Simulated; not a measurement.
# LiAg: input, output and frames of a trajectory

Theory: DFT PBEsol, scalar-relativistic, plane waves, PAW. Cutoff 420 eV, shifted (0.5, 0.5, 0.5 steps) 2×2×2 k-points, Fermi–Dirac smearing of 0.1 eV. The mesh is coarse. No spin polarisation.

16 atoms, starting at 1.04 times the perfect crystal's volume (space group Pm-3m, the cell as given, not relaxed at this level); constant energy, velocities drawn at 1200 K, fixed cell; 59 steps of 0.75 fs. The run is short and not equilibrated.

Self-consistency was reached.

Time: 120 s on 4 threads of Arm Neoverse V1, on a shared host, peak memory 0.8 GiB.

Command:
```bash
dft run input.yaml --threads 4 --pin off --max-ram 5120MiB --backend cpu --events-out ev --progress --plain --runs-dir out
```

Input:
```yaml
crystal:
  lattice:
    - [0.0, 0.0, -6.4193779826]
    - [0.0, -6.4193779826, 0.0]
    - [-6.4193779826, 0.0, 0.0]
  atoms:
    - { symbol: Li, position: [0.5, 0.5, 0.5] }
    - { symbol: Li, position: [0.0, 0.5, 0.5] }
    - { symbol: Li, position: [0.5, 0.0, 0.5] }
    - { symbol: Li, position: [0.0, 0.0, 0.5] }
    - { symbol: Li, position: [0.5, 0.5, 0.0] }
    - { symbol: Li, position: [0.0, 0.5, 0.0] }
    - { symbol: Li, position: [0.5, 0.0, 0.0] }
    - { symbol: Li, position: [0.0, 0.0, 0.0] }
    - { symbol: Ag, position: [0.25, 0.25, 0.25] }
    - { symbol: Ag, position: [0.75, 0.25, 0.25] }
    - { symbol: Ag, position: [0.25, 0.75, 0.25] }
    - { symbol: Ag, position: [0.75, 0.75, 0.25] }
    - { symbol: Ag, position: [0.25, 0.25, 0.75] }
    - { symbol: Ag, position: [0.75, 0.25, 0.75] }
    - { symbol: Ag, position: [0.25, 0.75, 0.75] }
    - { symbol: Ag, position: [0.75, 0.75, 0.75] }
basis:
  ecutwfc: 420
kpoints:
  mp_grid: { grid: [2, 2, 2], shift: [0.5, 0.5, 0.5] }
hamiltonian:
  xc: pbesol
scf:
  occupations: { method: fermi_dirac, width: 0.1034 }
  lower_state_search: "off"
  convergence: { dr2_threshold: 1.0e-07 }
output:
  forces: true
  stress: true
md:
  timestep: 0.75
  n_steps: 59
  ensemble: nve
  temperature: 1200.0
  initial_velocities: maxwell_boltzmann
  seed: 64924
```

Output (its end):
```
...
SCF converged after 6 iterations
Free energy (F): -61804.302246 eV
Harris-Foulkes:  -61804.302246 eV  (|F-HF|=9.82e-10)
Internal energy: -61804.129436 eV  (E = F + TS)
E sigma→0 (E₀):  -61804.215841 eV
Entropy (-TS):   -0.172810 eV (-10.801 meV/atom)
Fermi energy:    10.100072 eV
--- Per-component energies (eV) ---
  E_band       = -3571.693780
  E_kinetic    = 4395.473736
  E_local      = -24842.313288  (includes V_loc(G=0)·N_el)
  E_nonlocal   = 389.941509
  E_hartree    = 10926.133829
  E_xc         = -1551.937171
  E_vxc        = -1981.632777  (∫ρ·V_xc dr)
  E_paw        = -30832.729682  (= ΣΔE_a)
  E_vpaw       = -3385.440021  (= ΣTr[D̂ρ^β])
  E_aug_tail   = 0.002446  (compensation charges beyond the density's cutoff)
  E_ewald      = -20291.282726
  E_core_change = 2.581912  (= ΣΔE_core)
  E_smearing   = -0.172810  (= −TS)
  E_closure    = 0.000000  (closes the sum)
  Σ components = -61804.302246   (vs F -61804.302246, Δ=0.00e0)
--- Forces (eV/Å), atoms counted from 1 ---
  atom   1  Li    -0.15777300     0.24345016     0.10802529
  atom   2  Li    -0.36764806     0.07373840     0.17095723
  atom   3  Li     0.05886661    -0.23199946    -0.24605051
  atom   4  Li    -0.00988619    -0.05010874    -0.05516030
  atom   5  Li     0.14446277    -0.23106870     0.16497462
  atom   6  Li    -0.31165949    -0.24329275     0.07762841
  atom   7  Li    -0.22974195     0.11541710     0.14494338
  atom   8  Li    -0.21678659    -0.00475707     0.18919506
  atom   9  Ag    -0.36099212     0.82566139     0.03261520
  atom  10  Ag     0.66448989     0.33529965     0.11471181
  atom  11  Ag     0.49564165    -0.34549363    -0.24685585
  atom  12  Ag    -0.09274636     0.11049434    -0.18460317
  atom  13  Ag     0.82710003    -0.25012293    -0.02011607
  atom  14  Ag    -0.35982076     0.18936502     0.27557780
  atom  15  Ag    -0.20653070     0.02721821    -0.30061126
  atom  16  Ag     0.12304876    -0.56380276    -0.22522068
  max |Σ_I F_I| component: 2.45e-5 eV/Å
--- Stress (GPa, compression-positive) ---
       -2.302092      -0.114810      -0.042456
       -0.114810      -2.988259       0.081048
       -0.042456       0.081048      -2.791225
  P = ⅓ Tr σ = -2.6939 GPa (-26.939 kbar)
--- MD trajectory: 59 steps, t = 0.0 → 44.2 fs ---
  final state: T = 827.1 K   F+E_penalty+E_count = -61804.30224633 eV   E_kin = 1.603615 eV
  conserved energy: peak-to-peak 3.906e-4 eV (2.441e-5 eV/atom) over 44.2 fs
```

Frames along the run (Å, eV/Å; dE is the potential energy from the first frame):

```xyz
16
Lattice="0.000 0.000 -6.419 0.000 -6.419 0.000 -6.419 0.000 0.000" Properties=species:S:1:pos:R:3:forces:R:3 pbc="T T T" time_fs=0.00 dE_eV=0.0000 T_K=1200
Li   -3.210   -3.210   -3.210    0.000    0.000    0.000
Li   -3.210   -3.210    0.000    0.000    0.000    0.000
Li   -3.210    0.000   -3.210    0.000    0.000    0.000
Li   -3.210    0.000    0.000    0.000    0.000    0.000
Li    0.000   -3.210   -3.210    0.000    0.000    0.000
Li    0.000   -3.210    0.000    0.000    0.000    0.000
Li    0.000    0.000   -3.210    0.000    0.000    0.000
Li    0.000    0.000    0.000    0.000    0.000    0.000
Ag   -1.605   -1.605   -1.605    0.000    0.000    0.000
Ag   -1.605   -1.605   -4.815    0.000    0.000    0.000
Ag   -1.605   -4.815   -1.605    0.000    0.000    0.000
Ag   -1.605   -4.815   -4.815    0.000    0.000    0.000
Ag   -4.815   -1.605   -1.605    0.000    0.000    0.000
Ag   -4.815   -1.605   -4.815    0.000    0.000    0.000
Ag   -4.815   -4.815   -1.605    0.000    0.000    0.000
Ag   -4.815   -4.815   -4.815    0.000    0.000    0.000
16
Lattice="0.000 0.000 -6.419 0.000 -6.419 0.000 -6.419 0.000 0.000" Properties=species:S:1:pos:R:3:forces:R:3 pbc="T T T" time_fs=3.75 dE_eV=0.0444 T_K=1177
Li   -3.154   -3.264   -3.230   -0.174    0.139    0.086
Li   -3.150   -3.232   -0.018   -0.126    0.038   -0.023
Li   -3.204    0.045   -3.192   -0.023   -0.121    0.047
Li   -3.179    0.016    0.033   -0.108   -0.025   -0.127
Li   -0.056   -3.170   -3.292    0.158   -0.063    0.204
Li    0.036   -3.189    0.045   -0.051   -0.012   -0.114
Li    0.027   -0.013   -3.262   -0.024    0.009    0.106
Li   -0.001    0.017    0.006    0.030   -0.059   -0.034
Ag   -1.591   -1.630   -1.608   -0.002    0.093   -0.004
Ag   -1.626   -1.614   -4.820   -0.007    0.083   -0.015
Ag   -1.602   -4.807   -1.601    0.125   -0.028   -0.016
Ag   -1.601   -4.820   -4.804    0.037   -0.024   -0.060
Ag   -4.839   -1.596   -1.605    0.097   -0.053   -0.023
Ag   -4.795   -1.611   -4.830    0.076    0.011    0.038
Ag   -4.819   -4.810   -1.596   -0.038    0.041   -0.040
Ag   -4.814   -4.793   -4.809    0.030   -0.027   -0.026
16
Lattice="0.000 0.000 -6.419 0.000 -6.419 0.000 -6.419 0.000 0.000" Properties=species:S:1:pos:R:3:forces:R:3 pbc="T T T" time_fs=6.75 dE_eV=0.1382 T_K=1129
Li   -3.112   -3.306   -3.246   -0.307    0.245    0.150
Li   -3.104   -3.249   -0.034   -0.225    0.065   -0.030
Li   -3.199    0.080   -3.178   -0.040   -0.215    0.078
Li   -3.157    0.028    0.058   -0.189   -0.041   -0.221
Li   -0.098   -3.138   -3.355    0.285   -0.111    0.361
Li    0.063   -3.173    0.079   -0.097   -0.023   -0.206
Li    0.048   -0.024   -3.303   -0.041    0.015    0.182
Li   -0.001    0.029    0.010    0.051   -0.103   -0.059
Ag   -1.581   -1.651   -1.610   -0.003    0.163   -0.007
Ag   -1.644   -1.621   -4.824   -0.024    0.157   -0.035
Ag   -1.600   -4.800   -1.599    0.225   -0.056   -0.029
Ag   -1.598   -4.824   -4.796    0.074   -0.053   -0.112
Ag   -4.858   -1.588   -1.604    0.162   -0.086   -0.038
Ag   -4.780   -1.616   -4.843    0.133    0.023    0.070
Ag   -4.822   -4.807   -1.590   -0.058    0.067   -0.063
Ag   -4.813   -4.776   -4.804    0.055   -0.049   -0.041
16
Lattice="0.000 0.000 -6.419 0.000 -6.419 0.000 -6.419 0.000 0.000" Properties=species:S:1:pos:R:3:forces:R:3 pbc="T T T" time_fs=10.50 dE_eV=0.3094 T_K=1040
Li   -3.065   -3.353   -3.262   -0.458    0.369    0.221
Li   -3.050   -3.269   -0.053   -0.341    0.098   -0.022
Li   -3.194    0.119   -3.159   -0.059   -0.323    0.105
Li   -3.131    0.042    0.085   -0.279   -0.054   -0.321
Li   -0.146   -3.101   -3.427    0.439   -0.170    0.542
Li    0.096   -3.154    0.118   -0.159   -0.039   -0.317
Li    0.074   -0.037   -3.351   -0.063    0.023    0.263
Li   -0.001    0.043    0.014    0.070   -0.150   -0.083
Ag   -1.567   -1.676   -1.613   -0.001    0.244   -0.013
Ag   -1.665   -1.629   -4.829   -0.058    0.256   -0.069
Ag   -1.597   -4.793   -1.595    0.347   -0.096   -0.049
Ag   -1.595   -4.829   -4.786    0.125   -0.097   -0.180
Ag   -4.883   -1.580   -1.604    0.231   -0.118   -0.052
Ag   -4.760   -1.622   -4.859    0.196    0.042    0.112
Ag   -4.826   -4.803   -1.581   -0.075    0.093   -0.085
Ag   -4.812   -4.754   -4.798    0.084   -0.077   -0.054
16
Lattice="0.000 0.000 -6.419 0.000 -6.419 0.000 -6.419 0.000 0.000" Properties=species:S:1:pos:R:3:forces:R:3 pbc="T T T" time_fs=13.50 dE_eV=0.4695 T_K=958
Li   -3.033   -3.386   -3.272   -0.562    0.458    0.269
Li   -3.012   -3.284   -0.069   -0.426    0.123   -0.001
Li   -3.191    0.146   -3.142   -0.070   -0.399    0.114
Li   -3.115    0.053    0.102   -0.335   -0.061   -0.385
Li   -0.178   -3.074   -3.478    0.553   -0.217    0.670
Li    0.121   -3.138    0.145   -0.212   -0.057   -0.397
Li    0.093   -0.047   -3.385   -0.082    0.030    0.315
Li    0.001    0.052    0.017    0.078   -0.178   -0.095
Ag   -1.556   -1.696   -1.616    0.000    0.306   -0.017
Ag   -1.683   -1.636   -4.833   -0.091    0.335   -0.100
Ag   -1.594   -4.786   -1.593    0.440   -0.133   -0.066
Ag   -1.592   -4.833   -4.777    0.166   -0.133   -0.233
Ag   -4.902   -1.572   -1.604    0.279   -0.139   -0.061
Ag   -4.745   -1.627   -4.871    0.238    0.060    0.147
Ag   -4.830   -4.799   -1.575   -0.084    0.110   -0.100
Ag   -4.811   -4.737   -4.793    0.106   -0.102   -0.060
16
Lattice="0.000 0.000 -6.419 0.000 -6.419 0.000 -6.419 0.000 0.000" Properties=species:S:1:pos:R:3:forces:R:3 pbc="T T T" time_fs=17.25 dE_eV=0.6667 T_K=856
Li   -3.004   -3.419   -3.280   -0.661    0.549    0.313
Li   -2.972   -3.301   -0.088   -0.516    0.151    0.041
Li   -3.188    0.173   -3.118   -0.078   -0.477    0.109
Li   -3.101    0.066    0.117   -0.383   -0.065   -0.440
Li   -0.209   -3.044   -3.529    0.671   -0.272    0.796
Li    0.147   -3.121    0.172   -0.277   -0.083   -0.480
Li    0.116   -0.058   -3.423   -0.106    0.041    0.361
Li    0.004    0.061    0.018    0.077   -0.201   -0.099
Ag   -1.543   -1.720   -1.619   -0.002    0.380   -0.022
Ag   -1.705   -1.644   -4.839   -0.127    0.424   -0.136
Ag   -1.590   -4.779   -1.589    0.545   -0.183   -0.092
Ag   -1.588   -4.839   -4.768    0.209   -0.173   -0.289
Ag   -4.925   -1.564   -1.604    0.336   -0.161   -0.070
Ag   -4.725   -1.633   -4.886    0.277    0.084    0.189
Ag   -4.834   -4.795   -1.566   -0.094    0.125   -0.116
Ag   -4.810   -4.716   -4.787    0.130   -0.138   -0.066
16
Lattice="0.000 0.000 -6.419 0.000 -6.419 0.000 -6.419 0.000 0.000" Properties=species:S:1:pos:R:3:forces:R:3 pbc="T T T" time_fs=20.25 dE_eV=0.7989 T_K=788
Li   -2.990   -3.438   -3.282   -0.709    0.599    0.332
Li   -2.947   -3.312   -0.104   -0.575    0.170    0.084
Li   -3.187    0.188   -3.098   -0.080   -0.522    0.093
Li   -3.095    0.075    0.122   -0.402   -0.064   -0.463
Li   -0.224   -3.023   -3.559    0.734   -0.307    0.860
Li    0.165   -3.107    0.186   -0.326   -0.107   -0.525
Li    0.133   -0.067   -3.448   -0.126    0.051    0.382
Li    0.007    0.064    0.017    0.067   -0.209   -0.092
Ag   -1.532   -1.740   -1.621   -0.007    0.437   -0.024
Ag   -1.722   -1.650   -4.843   -0.140    0.479   -0.156
Ag   -1.586   -4.773   -1.587    0.618   -0.224   -0.114
Ag   -1.584   -4.843   -4.760    0.230   -0.192   -0.320
Ag   -4.944   -1.557   -1.604    0.380   -0.176   -0.077
Ag   -4.708   -1.638   -4.898    0.293    0.103    0.220
Ag   -4.838   -4.791   -1.560   -0.102    0.134   -0.128
Ag   -4.808   -4.699   -4.783    0.146   -0.172   -0.071
16
Lattice="0.000 0.000 -6.419 0.000 -6.419 0.000 -6.419 0.000 0.000" Properties=species:S:1:pos:R:3:forces:R:3 pbc="T T T" time_fs=24.00 dE_eV=0.9080 T_K=732
Li   -2.984   -3.451   -3.279   -0.723    0.627    0.333
Li   -2.926   -3.323   -0.121   -0.628    0.187    0.141
Li   -3.187    0.197   -3.072   -0.074   -0.551    0.058
Li   -3.094    0.085    0.121   -0.399   -0.061   -0.464
Li   -0.230   -3.003   -3.581    0.760   -0.334    0.883
Li    0.180   -3.093    0.195   -0.379   -0.136   -0.544
Li    0.152   -0.078   -3.473   -0.150    0.064    0.390
Li    0.013    0.065    0.015    0.042   -0.206   -0.072
Ag   -1.518   -1.764   -1.624   -0.022    0.508   -0.023
Ag   -1.744   -1.657   -4.849   -0.122    0.519   -0.161
Ag   -1.581   -4.766   -1.584    0.687   -0.272   -0.145
Ag   -1.580   -4.849   -4.751    0.233   -0.194   -0.338
Ag   -4.966   -1.549   -1.604    0.439   -0.195   -0.084
Ag   -4.688   -1.644   -4.913    0.289    0.125    0.253
Ag   -4.842   -4.786   -1.552   -0.114    0.140   -0.146
Ag   -4.807   -4.679   -4.777    0.159   -0.219   -0.079
16
Lattice="0.000 0.000 -6.419 0.000 -6.419 0.000 -6.419 0.000 0.000" Properties=species:S:1:pos:R:3:forces:R:3 pbc="T T T" time_fs=27.00 dE_eV=0.9424 T_K=714
Li   -2.990   -3.453   -3.271   -0.697    0.619    0.316
Li   -2.918   -3.329   -0.133   -0.650    0.192    0.182
Li   -3.188    0.197   -3.049   -0.063   -0.552    0.021
Li   -3.099    0.092    0.114   -0.377   -0.057   -0.443
Li   -0.224   -2.992   -3.586    0.736   -0.340    0.853
Li    0.188   -3.083    0.195   -0.410   -0.159   -0.524
Li    0.165   -0.085   -3.487   -0.167    0.074    0.381
Li    0.018    0.063    0.012    0.014   -0.193   -0.046
Ag   -1.508   -1.782   -1.627   -0.042    0.563   -0.020
Ag   -1.762   -1.662   -4.854   -0.072    0.524   -0.146
Ag   -1.576   -4.761   -1.582    0.722   -0.304   -0.169
Ag   -1.576   -4.854   -4.744    0.214   -0.175   -0.335
Ag   -4.984   -1.542   -1.604    0.490   -0.209   -0.089
Ag   -4.671   -1.648   -4.925    0.263    0.139    0.272
Ag   -4.846   -4.782   -1.546   -0.124    0.140   -0.162
Ag   -4.805   -4.662   -4.773    0.164   -0.262   -0.091
16
Lattice="0.000 0.000 -6.419 0.000 -6.419 0.000 -6.419 0.000 0.000" Properties=species:S:1:pos:R:3:forces:R:3 pbc="T T T" time_fs=30.75 dE_eV=0.9250 T_K=723
Li   -3.010   -3.444   -3.257   -0.622    0.574    0.279
Li   -2.919   -3.333   -0.145   -0.649    0.187    0.221
Li   -3.190    0.187   -3.021   -0.042   -0.525   -0.034
Li   -3.112    0.100    0.097   -0.326   -0.051   -0.393
Li   -0.204   -2.983   -3.578    0.654   -0.328    0.760
Li    0.190   -3.073    0.185   -0.430   -0.183   -0.455
Li    0.179   -0.093   -3.498   -0.187    0.087    0.352
Li    0.025    0.057    0.008   -0.030   -0.166   -0.004
Ag   -1.494   -1.804   -1.630   -0.081    0.630   -0.010
Ag   -1.784   -1.668   -4.860    0.035    0.501   -0.104
Ag   -1.569   -4.754   -1.579    0.734   -0.333   -0.197
Ag   -1.571   -4.860   -4.736    0.167   -0.130   -0.312
Ag   -5.006   -1.534   -1.604    0.559   -0.227   -0.092
Ag   -4.650   -1.654   -4.939    0.197    0.151    0.286
Ag   -4.851   -4.777   -1.538   -0.140    0.133   -0.186
Ag   -4.803   -4.642   -4.767    0.164   -0.320   -0.111
16
Lattice="0.000 0.000 -6.419 0.000 -6.419 0.000 -6.419 0.000 0.000" Properties=species:S:1:pos:R:3:forces:R:3 pbc="T T T" time_fs=33.75 dE_eV=0.8772 T_K=748
Li   -3.034   -3.429   -3.241   -0.536    0.516    0.240
Li   -2.929   -3.333   -0.151   -0.624    0.173    0.238
Li   -3.193    0.171   -2.999   -0.021   -0.482   -0.082
Li   -3.127    0.106    0.078   -0.270   -0.047   -0.335
Li   -0.179   -2.981   -3.561    0.556   -0.309    0.650
Li    0.186   -3.068    0.171   -0.431   -0.201   -0.367
Li    0.187   -0.098   -3.502   -0.200    0.097    0.317
Li    0.030    0.050    0.005   -0.071   -0.136    0.037
Ag   -1.484   -1.822   -1.633   -0.125    0.680    0.000
Ag   -1.802   -1.672   -4.865    0.150    0.468   -0.057
Ag   -1.563   -4.749   -1.577    0.717   -0.347   -0.215
Ag   -1.567   -4.865   -4.729    0.115   -0.082   -0.285
Ag   -5.023   -1.528   -1.605    0.618   -0.239   -0.090
Ag   -4.632   -1.658   -4.951    0.116    0.158    0.290
Ag   -4.855   -4.773   -1.533   -0.153    0.121   -0.209
Ag   -4.802   -4.626   -4.763    0.159   -0.371   -0.132
16
Lattice="0.000 0.000 -6.419 0.000 -6.419 0.000 -6.419 0.000 0.000" Properties=species:S:1:pos:R:3:forces:R:3 pbc="T T T" time_fs=37.50 dE_eV=0.8029 T_K=786
Li   -3.074   -3.401   -3.217   -0.407    0.424    0.190
Li   -2.953   -3.331   -0.155   -0.561    0.144    0.235
Li   -3.196    0.144   -2.973    0.008   -0.407   -0.143
Li   -3.150    0.113    0.048   -0.186   -0.044   -0.245
Li   -0.137   -2.984   -3.528    0.413   -0.280    0.485
Li    0.173   -3.066    0.147   -0.409   -0.219   -0.224
Li    0.194   -0.102   -3.501   -0.215    0.107    0.261
Li    0.034    0.039    0.001   -0.125   -0.092    0.092
Ag   -1.470   -1.843   -1.636   -0.195    0.738    0.014
Ag   -1.824   -1.677   -4.871    0.321    0.419    0.007
Ag   -1.555   -4.744   -1.575    0.663   -0.352   -0.231
Ag   -1.561   -4.872   -4.722    0.041   -0.013   -0.246
Ag   -5.043   -1.521   -1.605    0.695   -0.250   -0.079
Ag   -4.611   -1.663   -4.964   -0.021    0.166    0.288
Ag   -4.860   -4.768   -1.525   -0.171    0.097   -0.240
Ag   -4.799   -4.606   -4.758    0.149   -0.437   -0.164
16
Lattice="0.000 0.000 -6.419 0.000 -6.419 0.000 -6.419 0.000 0.000" Properties=species:S:1:pos:R:3:forces:R:3 pbc="T T T" time_fs=40.50 dE_eV=0.7525 T_K=812
Li   -3.111   -3.372   -3.195   -0.296    0.344    0.151
Li   -2.980   -3.328   -0.155   -0.486    0.114    0.216
Li   -3.199    0.116   -2.954    0.032   -0.334   -0.190
Li   -3.172    0.117    0.021   -0.110   -0.045   -0.163
Li   -0.098   -2.991   -3.495    0.292   -0.257    0.342
Li    0.156   -3.067    0.125   -0.374   -0.231   -0.093
Li    0.196   -0.105   -3.497   -0.223    0.112    0.210
Li    0.036    0.028   -0.001   -0.168   -0.054    0.137
Ag   -1.460   -1.859   -1.638   -0.263    0.780    0.024
Ag   -1.842   -1.680   -4.876    0.471    0.379    0.058
Ag   -1.547   -4.740   -1.573    0.598   -0.351   -0.240
Ag   -1.557   -4.877   -4.716   -0.020    0.044   -0.216
Ag   -5.059   -1.515   -1.606    0.756   -0.254   -0.060
Ag   -4.594   -1.667   -4.975   -0.158    0.174    0.283
Ag   -4.864   -4.763   -1.520   -0.187    0.070   -0.267
Ag   -4.797   -4.591   -4.754    0.138   -0.493   -0.192
16
Lattice="0.000 0.000 -6.419 0.000 -6.419 0.000 -6.419 0.000 0.000" Properties=species:S:1:pos:R:3:forces:R:3 pbc="T T T" time_fs=44.25 dE_eV=0.7231 T_K=827
Li   -3.163   -3.331   -3.166   -0.158    0.243    0.108
Li   -3.022   -3.321   -0.151   -0.368    0.074    0.171
Li   -3.201    0.075   -2.934    0.059   -0.232   -0.246
Li   -3.200    0.122   -0.016   -0.010   -0.050   -0.055
Li   -0.045   -3.003   -3.448    0.144   -0.231    0.165
Li    0.130   -3.072    0.096   -0.312   -0.243    0.078
Li    0.195   -0.105   -3.488   -0.230    0.115    0.145
Li    0.036    0.015    0.000   -0.217   -0.005    0.189
Ag   -1.447   -1.878   -1.642   -0.361    0.826    0.033
Ag   -1.863   -1.684   -4.882    0.664    0.335    0.115
Ag   -1.537   -4.735   -1.572    0.496   -0.345   -0.247
Ag   -1.552   -4.883   -4.709   -0.093    0.110   -0.185
Ag   -5.078   -1.509   -1.606    0.827   -0.250   -0.020
Ag   -4.572   -1.672   -4.988   -0.360    0.189    0.276
Ag   -4.870   -4.758   -1.513   -0.207    0.027   -0.301
Ag   -4.795   -4.573   -4.749    0.123   -0.564   -0.225
```